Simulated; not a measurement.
Method: DFT PBEsol, scalar-relativistic, plane waves, PAW. Cutoff 420 eV, Γ-centred k meshes of 128 to 3888 points, fixed occupations in insulators, in metals Fermi–Dirac smearing of 0.15 eV (Gaussian, 0.2 eV, where magnetic), no spin polarisation. Values of metals depend on mesh and smearing. Spin–orbit coupling is left out. Each crystal stands at its own equilibrium volume, in the symmetry named.

Q: Order these crystals by the Debye temperature from the elastic constants, lowest first.
A. Cu3Pt (Pm-3m, 4 atoms in the cell, 12.3 Å³/atom, Pt next to 12 Cu)
B. HfB2 (P6/mmm, 3 atoms in the cell, 9.7 Å³/atom, Hf next to 12 B)
C. BaAs2Rh2 (I4/mmm, 5 atoms in the cell, 20.7 Å³/atom, Ba next to 8 As and 8 Rh)
D. Ca2SnO4 (Pbam, 14 atoms in the cell, 12.9 Å³/atom, Sn next to 6 O)

A: C (270 K), A (331 K), D (527 K), B (723 K).

Cost: 4 runs of about 2 core-hours in all, on Intel Xeon Platinum 8375C (Ice Lake), Arm Neoverse V1, Arm Neoverse V2 and other processors (shared hosts).